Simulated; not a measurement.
# Cd2SeS (P3m1): notebook

One crystal, Cd2SeS, is run at these levels: PBEsol; tasks: band structure.

Program: an electronic-structure code. These are calculated values, not measurements. Logs are shortened: lines on timing, memory, paths and dates and some standing lists are left out, and cuts for length are marked.

**1. The cell of the first run**

It takes space group P3m1 (No. 156, trigonal). Conventional cell: a = 4.298 Å, b = 4.298 Å, c = 7.008 Å, α = 90.00°, β = 90.00°, γ = 120.00°. Cd (site symmetry 3m) has 3 S at 2.60 Å and 1 Se at 2.69 Å as nearest neighbours. Around Cd (site symmetry 3m) lie 1 S at 2.58 Å and 3 Se at 2.66 Å. Se (site symmetry 3m) has 4 Cd at 2.66 to 2.69 Å as nearest neighbours. Around S (site symmetry 3m) lie 4 Cd at 2.58 to 2.60 Å.

The cell comes from a database or a generator and needn't be the stable form of this composition.

**2. Band structure, PBEsol (strain_shear_xy = 0)**

input.yaml

```yaml
crystal:
  lattice:
    - [4.2976524075, 0.0, 0.0]
    - [-2.1488262038, 3.7218761616, 0.0]
    - [0.0, 0.0, 7.0078730001]
  atoms:
    - { symbol: Cd, position: [0.3333333333, 0.6666666667, 0.009644] }
    - { symbol: Cd, position: [0.0, 0.0, 0.490227] }
    - { symbol: Se, position: [0.3333333333, 0.6666666667, 0.625746] }
    - { symbol: S, position: [0.0, 0.0, 0.122382] }
kpoints:
  mp_grid: { grid: [7, 7, 4] }
  band_path:
    path:
      - [0.0, 0.0, 0.0]
      - [0.5, 0.0, 0.0]
      - [0.3333333333, 0.3333333333, 0.0]
      - [0.0, 0.0, 0.0]
      - [0.0, 0.0, 0.5]
      - [0.5, 0.0, 0.5]
      - [0.3333333333, 0.3333333333, 0.5]
      - [0.0, 0.0, 0.5]
    npoints: 12
scf:
  occupations: { method: fermi_dirac, width: 0.05 }
hamiltonian:
  xc: pbesol
  pseudopotentials: { kind: all_electron, lapw: { basis_error: 0.002 } }
output:
  forces: true
  stress: true
  eigenvalues: true
```

Potentials or basis: all-electron LAPW, scalar-relativistic.

On the command line:

```sh
> dft run input.yaml --threads 2 --pin off --max-ram 8192MiB --backend cpu --events-out ev --progress --plain --runs-dir out
```

Log:

```text
Warning: RAYON_NUM_THREADS=2 ignored (pool sized by the plan → 2); use --threads N
LAPW: plane waves up to 8.034 Å⁻¹, error target 2.0e-3 eV per atom; small_component_spin mean_spin; S in spheres of 1.192 Å, 14 of its electrons in bands, Dirac shells []; Se in spheres of 1.271 Å, 24 of its electrons in bands, Dirac shells []; Cd in spheres of 1.386 Å, 20 of its electrons in bands, Dirac shells [] (how accurate: hamiltonian.pseudopotentials.lapw.basis_error, Limitations)
Engine: dft, aarch64-unknown-linux-gnu
Pseudopotentials: kind: all_electron
Pseudopotential: Cd, LAPW, valence charge 20, lapw/all_electron/scalar/gaussian/Cd, Koelling and Harmon's equation, gaussian nucleus
Pseudopotential: Se, LAPW, valence charge 24, lapw/all_electron/scalar/gaussian/Se, Koelling and Harmon's equation, gaussian nucleus
Pseudopotential: S, LAPW, valence charge 14, lapw/all_electron/scalar/gaussian/S, Koelling and Harmon's equation, gaussian nucleus
Functional definition: PBEsol
  exchange = pbesol_x
  correlation = pbesol_c
Crystal: 4 atoms, lattice volume = 112.093 Å³
Basis set: ecut = 245.90574031069693 eV, 989 PW (Γ), exchange–correlation at level 2
Bands: 47, of which v1, the nominal top of the filled ones, is band 39 counted from 1 (38 counted from 0)
Symmetry: 6 space group operations
Space group: P3m1 (ITA 156), of the structure as read, at distance tolerance 4.8e-5 Å
k-points: 28 of 196 (time reversal used)
Non-local potential: Cd, projectors of the file, none
Non-local potential: Se, projectors of the file, none
Non-local potential: S, projectors of the file, none
Initial density: superposition of atomic densities (chi_scale 0.1, normalization cell, long waves kept (reshape's long-wave potential 0.13 eV rms))
Initial wavefunctions: plane waves of lowest kinetic energy (no species holds an atomic orbital)
Functional: x = pbesol(κ = 0.804, μ = 0.12345679012345678), c = pbesol(β = 0.046)
iter 1 solved again at ethr=2.97e-3 eV; its pass at ethr=1.00e-1 eV (dr2=2.32e0 eV) is discarded
SCF iter   1: F=—  HF=-381259.667900 eV  |F-HF|=—  |Δ(HF+E_count)|=         —  Δρ=3.12e-2  dr2=2.32e0  ethr=2.97e-3  ⟨swp⟩=2.0  Hψ=8454  notcnv=0
preconditioner: auto → Resta (q_TF=auto, 2.568 Å⁻¹)  ε∞=4.4  [insulator: Δε(μ)=1.100 eV  Ē_g=11.496 eV  σ=0.050 eV  W_gap=1.00  n_scr=34 (ndim 8)  ℏωp=21.0 eV  f_vac=0.206  D(μ)=0.00/eV (n_scr^D=0)  ε∞_Penn≈4.4]
SCF iter   2: F=—  HF=-381258.862504 eV  |F-HF|=—  |Δ(HF+E_count)|=   8.05e-1  Δρ=1.31e-2  dr2=3.76e-1  ethr=2.97e-3  ⟨swp⟩=2.4  Hψ=4018  notcnv=0
SCF iter   3: F=—  HF=-381258.791161 eV  |F-HF|=—  |Δ(HF+E_count)|=   7.13e-2  Δρ=7.21e-3  dr2=1.16e-1  ethr=4.81e-4  ⟨swp⟩=2.0  Hψ=3998  notcnv=0
iter 4 solved again at ethr=6.93e-6 eV; its pass at ethr=1.49e-4 eV (dr2=5.41e-3 eV) is discarded
SCF iter   4: F=—  HF=-381258.773050 eV  |F-HF|=—  |Δ(HF+E_count)|=   1.81e-2  Δρ=1.83e-3  dr2=5.39e-3  ethr=6.93e-6  ⟨swp⟩=2.0  Hψ=6693  notcnv=0
SCF iter   5: F=—  HF=-381258.771492 eV  |F-HF|=—  |Δ(HF+E_count)|=   1.56e-3  Δρ=6.04e-4  dr2=4.93e-4  ethr=6.91e-6  ⟨swp⟩=2.0  Hψ=3781  notcnv=0
SCF iter   6: F=—  HF=-381258.771927 eV  |F-HF|=—  |Δ(HF+E_count)|=   4.35e-4  Δρ=2.57e-4  dr2=1.02e-4  ethr=6.32e-7  ⟨swp⟩=3.0  Hψ=3856  notcnv=0
SCF iter   7: F=—  HF=-381258.772127 eV  |F-HF|=—  |Δ(HF+E_count)|=   2.00e-4  Δρ=8.68e-5  dr2=1.66e-5  ethr=1.31e-7  ⟨swp⟩=3.0  Hψ=3949  notcnv=0
SCF iter   8: F=—  HF=-381258.772172 eV  |F-HF|=—  |Δ(HF+E_count)|=   4.45e-5  Δρ=3.03e-5  dr2=2.77e-6  ethr=2.12e-8  ⟨swp⟩=3.0  Hψ=4035  notcnv=0
SCF iter   9: F=—  HF=-381258.772171 eV  |F-HF|=—  |Δ(HF+E_count)|=   3.38e-7  Δρ=1.79e-5  dr2=6.77e-7  ethr=3.55e-9  ⟨swp⟩=3.0  Hψ=4174  notcnv=0
SCF iter  10: F=—  HF=-381258.772172 eV  |F-HF|=—  |Δ(HF+E_count)|=   9.33e-7  Δρ=6.48e-6  dr2=1.01e-7  ethr=8.68e-10  ⟨swp⟩=3.0  Hψ=3973  notcnv=0
SCF iter  11: F=-381258.772172 eV  HF=-381258.772172 eV  |F-HF|=2.52e-8  |Δ(HF+E_count)|=   1.05e-8  Δρ=3.78e-6  dr2=3.45e-8  ethr=1.29e-10  ⟨swp⟩=3.0  Hψ=3892  notcnv=0
SCF 1 converged in 11 iterations: F = -381258.772172 eV  dr2 = 3.45e-8
NSCF: frozen V_eff on 85 k-points
SCF converged after 11 iterations
Free energy (F): -381258.772172 eV
Harris-Foulkes:  -381258.772172 eV  (|F-HF|=2.52e-8)
Internal energy: -381258.772125 eV  (E = F + TS)
E sigma→0 (E₀):  -381258.772148 eV
Entropy (-TS):   -0.000048 eV (-0.012 meV/atom)
Fermi energy:    7.425948 eV
--- Per-component energies (eV) ---
  E_band       = -3880.108498
  E_kinetic    = 397306.256109
  E_xc         = -11305.788876
  E_electrostatic = -767259.239358  (all electrons and nuclei)
  E_smearing   = -0.000048  (= −TS)
  E_closure    = 0.000000  (closes the sum)
  E_atoms      = -381245.871607  (free atoms, spherical and without spin; not in F)
  Σ components = -381258.772172   (vs F -381258.772172, Δ=0.00e0)
  Basis errors (estimates in eV, not in F): energy 6.9e-4 per atom: plane waves 6.3e-4 (3.7e-4 summed), levels above the bands 1.5e-71, relativity 3.3e-8, radial functions 6.8e-5, core shells 5.3e-7; eigenvalues (radial functions only) 2.4e-6; not estimated: angular momenta, meshes, grids; target (lapw.basis_error) 2.0e-3; muffin-tin radii S 1.192 Å, Se 1.271 Å, Cd 1.386 Å
--- Forces (eV/Å), atoms counted from 1 ---
  atom   1  Cd    -0.00000000    -0.00000000     0.02766661
  atom   2  Cd     0.00000000     0.00000000    -0.03085840
  atom   3  Se    -0.00000000    -0.00000000    -0.00262075
  atom   4  S      0.00000000     0.00000000     0.00582735
  max |Σ_I F_I| component: 1.48e-5 eV/Å
--- Stress (GPa, compression-positive) ---
       -2.929354      -0.000000      -0.000000
       -0.000000      -2.929354      -0.000000
       -0.000000      -0.000000      -2.935511
  P = ⅓ Tr σ = -2.9314 GPa (-29.314 kbar)
--- Band table (eV; the first three rows and the last of 28) ---
  k-point 0: bands = ["-199.3075", "-197.1897", "-142.2511", "-142.2511", "-142.2438", "-138.9782", "-138.9681", "-138.9681", "-94.2856", "-94.1943", "-55.3948", "-55.3826", "-55.3826", "-55.2987", "-55.2987", "-55.2869", "-39.4096", "-39.4058", "-39.4058", "-39.3984", "-39.3984", "-5.1699", "-4.7791", "-0.6238", "-0.6238", "-0.6072", "-0.5066", "-0.5066", "-0.3011", "-0.3011", "-0.1969", "-0.1969", "0.0459", "2.9046", "6.2371", "6.2371", "6.9532", "7.1147", "7.1147", "7.6769", "9.3645", "13.0904", "13.0904", "13.3830", "14.1738", "14.1738", "14.3694"]
  k-point 1: bands = ["-199.3075", "-197.1897", "-142.2511", "-142.2511", "-142.2438", "-138.9782", "-138.9681", "-138.9681", "-94.2856", "-94.1943", "-55.3948", "-55.3826", "-55.3826", "-55.2987", "-55.2987", "-55.2869", "-39.4096", "-39.4058", "-39.4058", "-39.3984", "-39.3984", "-5.1208", "-4.8265", "-0.6209", "-0.6209", "-0.5671", "-0.5147", "-0.5147", "-0.2929", "-0.2929", "-0.2006", "-0.2006", "-0.1365", "3.4011", "5.8696", "6.3050", "6.3050", "7.0336", "7.0336", "8.6513", "9.4498", "12.8799", "13.1658", "13.1658", "13.7788", "13.9102", "13.9102"]
  k-point 2: bands = ["-199.3075", "-197.1897", "-142.2511", "-142.2511", "-142.2438", "-138.9782", "-138.9681", "-138.9681", "-94.2856", "-94.1943", "-55.3948", "-55.3826", "-55.3826", "-55.2987", "-55.2987", "-55.2869", "-39.4096", "-39.4058", "-39.4058", "-39.3984", "-39.3984", "-5.0433", "-4.9022", "-0.6175", "-0.6175", "-0.5233", "-0.5233", "-0.4498", "-0.3758", "-0.2838", "-0.2838", "-0.2053", "-0.2053", "4.4548", "4.6095", "6.3922", "6.3922", "6.9332", "6.9332", "9.2663", "9.5513", "12.5959", "13.0676", "13.3790", "13.3790", "13.5321", "13.5321"]
  k-point 27: bands = ["-199.3075", "-197.1897", "-142.2511", "-142.2511", "-142.2438", "-138.9782", "-138.9681", "-138.9681", "-94.2856", "-94.1943", "-55.3948", "-55.3828", "-55.3827", "-55.2989", "-55.2988", "-55.2869", "-39.4096", "-39.4059", "-39.4058", "-39.3984", "-39.3983", "-4.7729", "-4.6584", "-0.4926", "-0.4840", "-0.4497", "-0.4109", "-0.3111", "-0.3018", "-0.2502", "-0.2205", "0.1353", "0.1387", "3.1379", "3.2675", "4.7570", "5.0654", "5.8574", "6.0848", "10.8011", "10.8627", "12.4770", "12.7433", "13.1701", "13.5389", "15.0972", "15.3168"]
```

It took 57 s on 2 threads of Arm Neoverse V1, shared host; peak memory 0.47 GiB.

What came out:

- Free energy: -381258.7722 eV
- Pressure: -2.9 GPa
- Largest force: 0.031 eV/Å
- Band gap on the k mesh: 0.56 eV, direct
- Band gap along the path: 0.56 eV, direct

Forces on the atoms (eV/Å):
```
Cd   0.000  0.000  0.028
Cd   0.000  0.000 -0.031
Se   0.000  0.000 -0.003
S    0.000  0.000  0.006
```

Levels at the corners of the path, in eV from the valence-band top:
```tsv
point	band 35	band 36	band 37	band 38	band 39	band 40	band 41	band 42	band 43	band 44
Γ	-0.88	-0.88	-0.16	0.00	0.00	0.56	2.25	5.98	5.98	6.27
M	-3.50	-2.55	-1.85	-1.30	-0.73	3.10	3.42	4.73	5.85	6.54
K	-3.60	-2.94	-1.89	-1.73	-1.61	4.31	4.31	4.73	6.72	6.90
Γ	-0.88	-0.88	-0.16	0.00	0.00	0.56	2.25	5.98	5.98	6.27
A	-2.51	-0.72	-0.72	-0.18	-0.18	2.15	2.44	5.48	5.95	6.26
L	-3.98	-1.56	-1.45	-1.22	-1.09	2.93	2.97	4.76	4.99	7.12
H	-3.88	-2.49	-2.19	-1.24	-1.00	3.74	3.78	5.51	5.63	5.93
A	-2.51	-0.72	-0.72	-0.18	-0.18	2.15	2.44	5.48	5.95	6.26
```

**3. Band structure, PBEsol, 28.01 Å³/atom (strain_shear_xy = -0.04)**

Edit input.yaml of step 2 so:

```diff
@@ -2,4 +2,4 @@
   lattice:
-    - [4.2976524075, 0.0, 0.0]
-    - [-2.1488262038, 3.7218761616, 0.0]
+    - [4.2976524075, -0.0859530482, 0.0]
+    - [-2.223263727, 3.7648526857, 0.0]
     - [0.0, 0.0, 7.0078730001]
@@ -15,9 +15,9 @@
       - [0.0, 0.0, 0.0]
-      - [0.5, 0.0, 0.0]
-      - [0.3333333333, 0.3333333333, 0.0]
-      - [0.0, 0.0, 0.0]
-      - [0.0, 0.0, 0.5]
-      - [0.5, 0.0, 0.5]
-      - [0.3333333333, 0.3333333333, 0.5]
-      - [0.0, 0.0, 0.5]
+      - [-0.5, 0.5, 0.0]
+      - [-0.6661329064, 0.3215055822, 0.0]
+      - [-0.5, 0.0, 0.0]
+      - [-0.5, 0.0, -0.5]
+      - [-0.3338670936, -0.3215055822, -0.5]
+      - [0.0, -0.5, -0.5]
+      - [0.0, -0.5, 0.0]
     npoints: 12
```

Potentials or basis: all-electron LAPW, scalar-relativistic.

On the command line:

```sh
> dft run input.yaml --threads 2 --pin off --max-ram 8192MiB --backend cpu --events-out ev --progress --plain --runs-dir out
```

Log:

```text
Warning: RAYON_NUM_THREADS=2 ignored (pool sized by the plan → 2); use --threads N
LAPW: plane waves up to 8.192 Å⁻¹, error target 2.0e-3 eV per atom; small_component_spin mean_spin; S in spheres of 1.200 Å, 14 of its electrons in bands, Dirac shells []; Se in spheres of 1.254 Å, 24 of its electrons in bands, Dirac shells []; Cd in spheres of 1.363 Å, 20 of its electrons in bands, Dirac shells [] (how accurate: hamiltonian.pseudopotentials.lapw.basis_error, Limitations)
Engine: dft, aarch64-unknown-linux-gnu
Pseudopotentials: kind: all_electron
Pseudopotential: Cd, LAPW, valence charge 20, lapw/all_electron/scalar/gaussian/Cd, Koelling and Harmon's equation, gaussian nucleus
Pseudopotential: Se, LAPW, valence charge 24, lapw/all_electron/scalar/gaussian/Se, Koelling and Harmon's equation, gaussian nucleus
Pseudopotential: S, LAPW, valence charge 14, lapw/all_electron/scalar/gaussian/S, Koelling and Harmon's equation, gaussian nucleus
Functional definition: PBEsol
[... 53 lines left out ...]
--- Stress (GPa, compression-positive) ---
       -2.804347       1.216593      -0.089693
        1.216593      -2.854103      -0.002675
       -0.089693      -0.002675      -2.916907
  P = ⅓ Tr σ = -2.8585 GPa (-28.585 kbar)
--- Band table (eV; the first three rows and the last of 99) ---
  k-point 0: bands = ["-199.3011", "-197.1826", "-142.2461", "-142.2424", "-142.2360", "-138.9727", "-138.9636", "-138.9590", "-94.2823", "-94.1916", "-55.3917", "-55.3807", "-55.3777", "-55.2983", "-55.2941", "-55.2839", "-39.4041", "-39.4007", "-39.3995", "-39.3918", "-39.3904", "-5.1682", "-4.7773", "-0.6315", "-0.6159", "-0.6028", "-0.5087", "-0.4982", "-0.3005", "-0.2958", "-0.1951", "-0.1928", "0.0498", "2.9068", "6.1948", "6.2895", "6.9556", "7.0636", "7.1782", "7.6786", "9.3664", "12.9504", "13.2693", "13.3738", "14.0141", "14.3692", "14.3895"]
  k-point 1: bands = ["-199.3011", "-197.1826", "-142.2461", "-142.2424", "-142.2360", "-138.9727", "-138.9636", "-138.9590", "-94.2823", "-94.1916", "-55.3917", "-55.3807", "-55.3777", "-55.2983", "-55.2941", "-55.2839", "-39.4041", "-39.4007", "-39.3995", "-39.3918", "-39.3904", "-5.1191", "-4.8247", "-0.6272", "-0.6116", "-0.5669", "-0.5163", "-0.5056", "-0.2914", "-0.2884", "-0.1996", "-0.1965", "-0.1318", "3.4034", "5.8684", "6.2665", "6.3598", "6.9812", "7.0968", "8.6522", "9.4494", "12.8722", "13.0225", "13.3489", "13.7489", "13.7917", "14.1174"]
  k-point 2: bands = ["-199.3011", "-197.1826", "-142.2461", "-142.2424", "-142.2360", "-138.9727", "-138.9636", "-138.9590", "-94.2823", "-94.1916", "-55.3917", "-55.3807", "-55.3777", "-55.2983", "-55.2941", "-55.2839", "-39.4041", "-39.4007", "-39.3995", "-39.3918", "-39.3904", "-5.0416", "-4.9004", "-0.6228", "-0.6084", "-0.5279", "-0.5164", "-0.4457", "-0.3728", "-0.2806", "-0.2798", "-0.2040", "-0.2002", "4.4573", "4.6111", "6.3521", "6.4453", "6.8815", "6.9975", "9.2647", "9.5491", "12.5947", "13.0606", "13.2372", "13.3818", "13.5720", "13.7347"]
  k-point 98: bands = ["-199.3011", "-197.1826", "-142.2461", "-142.2424", "-142.2360", "-138.9726", "-138.9636", "-138.9590", "-94.2823", "-94.1916", "-55.3917", "-55.3809", "-55.3778", "-55.2985", "-55.2942", "-55.2839", "-39.4041", "-39.4007", "-39.3996", "-39.3918", "-39.3904", "-4.8441", "-4.6784", "-0.5202", "-0.5048", "-0.4538", "-0.3852", "-0.3344", "-0.2933", "-0.2641", "-0.2002", "-0.1036", "0.1413", "3.2866", "3.8191", "4.9783", "5.1664", "5.9519", "6.2071", "10.2857", "10.9772", "12.0716", "12.6528", "13.3727", "13.9182", "14.7874", "15.4359"]
```

Wall time 2.7 min (2 threads of Arm Neoverse V1, shared host); peak memory 0.89 GiB.

Results:

* Free energy: -381258.7560 eV
* Pressure: -2.9 GPa
* Largest force: 0.219 eV/Å
* Band gap on the k mesh: 0.50 eV, direct
* Band gap along the path: 0.50 eV, direct

**4. Band structure, PBEsol, 28.02 Å³/atom (strain_shear_xy = -0.02)**

Edit input.yaml of step 3 so:

```diff
@@ -2,4 +2,4 @@
   lattice:
-    - [4.2976524075, -0.0859530482, 0.0]
-    - [-2.223263727, 3.7648526857, 0.0]
+    - [4.2976524075, -0.0429765241, 0.0]
+    - [-2.1860449654, 3.7433644236, 0.0]
     - [0.0, 0.0, 7.0078730001]
@@ -16,6 +16,6 @@
       - [-0.5, 0.5, 0.0]
-      - [-0.6661329064, 0.3215055822, 0.0]
+      - [-0.6665333067, 0.3274914183, 0.0]
       - [-0.5, 0.0, 0.0]
       - [-0.5, 0.0, -0.5]
-      - [-0.3338670936, -0.3215055822, -0.5]
+      - [-0.3334666933, -0.3274914183, -0.5]
       - [0.0, -0.5, -0.5]
```

On the command line:

```sh
> dft run input.yaml --threads 2 --pin off --max-ram 8192MiB --backend cpu --events-out ev --progress --plain --runs-dir out
```

Wall time 2.6 min (2 threads of Arm Neoverse V1, shared host); peak memory 0.88 GiB.

Results (log left out):

```yaml
Free_energy: -381258.7681 eV
Pressure: -2.9 GPa
Largest_force: 0.109 eV/Å
Band_gap_on_the_k_mesh: 0.53 eV, direct
Band_gap_along_the_path: 0.53 eV, direct
```
